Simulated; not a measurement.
Runs of the program on NaCrO2. The structure is trigonal, space group R-3m (No. 166). Conventional cell: a = 2.991 Å, b = 2.991 Å, c = 15.762 Å, α = 90.00°, β = 90.00°, γ = 120.00°. Around Cr (site symmetry -3m) lie 6 O at 2.02 Å. Na (site symmetry -3m) has 6 O at 2.34 Å as nearest neighbours. Around O (site symmetry 3m) lie 3 Cr at 2.02 Å. The cell is a database's computed one.

```tsv
task	level	cell	cutoff (eV)	smearing	points for each segment of the path	gap on the mesh (eV)	pressure (GPa)	moment (μB)	largest force (eV/Å)
band structure	r2SCAN	as given	500	fermi-dirac 0.05 eV	14	2.47	-0.2	3.00	0.09
single point	PBE	as given	420	gaussian 0.017 eV	-	1.33	4.3	3.00	0.04
single point	PBE	as given	420	gaussian 0.018 eV	-	1.33	4.3	3.00	0.04
band structure	BLYP	as given	420	fermi-dirac 0.05 eV	14	(b)	8.8	3.00	0.19
single point	PBE	as given	420	gaussian 0.014 eV	-	1.33	4.3	3.00	0.04
relaxation of cell and atoms	PBE	relaxed	420	fermi-dirac 0.05 eV	-	(a)	0.0	3.00	-
single point	PBE	as given	420	gaussian 0.012 eV	-	1.33	4.3	3.00	0.04
single point	PBE	as given	420	gaussian 0.013 eV	-	1.33	4.3	3.00	0.04
```

Alike in all rows: potentials or basis built-in PAW; spin collinear, ferromagnetic start; k mesh 10 × 10 × 10.

Estimate the missing entries.

(a) 1.43; (b) 1.24.

Caveats: a cell with one magnetic atom can't hold antiferromagnetic order, which such compounds often take; the PAW data sets come from PBE, with cores solved anew for the run's functional, which leaves a small shift of forces and pressure (some runs); the magnetic or orbital state may not be the lowest (some runs); the plane-wave basis is chosen anew once the cell has moved, so the energies of steps on either side of that aren't comparable (some runs).

A k mesh can miss the band edges.

Wall time of the runs with 4 atoms in the input: PBE single point (5 runs), 6.6 to 11 s each; BLYP band structure, 13 s; PBE cell relaxation, 15 s; r2SCAN band structure, 27 s. They ran on 2 threads of various AMD EPYC and Arm Neoverse processors. Launch command: `dft run input.yaml --threads 2 --pin off --max-ram 5632MiB --backend cpu --events-out ev --progress --plain --runs-dir out`. This isn't a like-for-like benchmark. The hosts were shared, and the program was a development build.
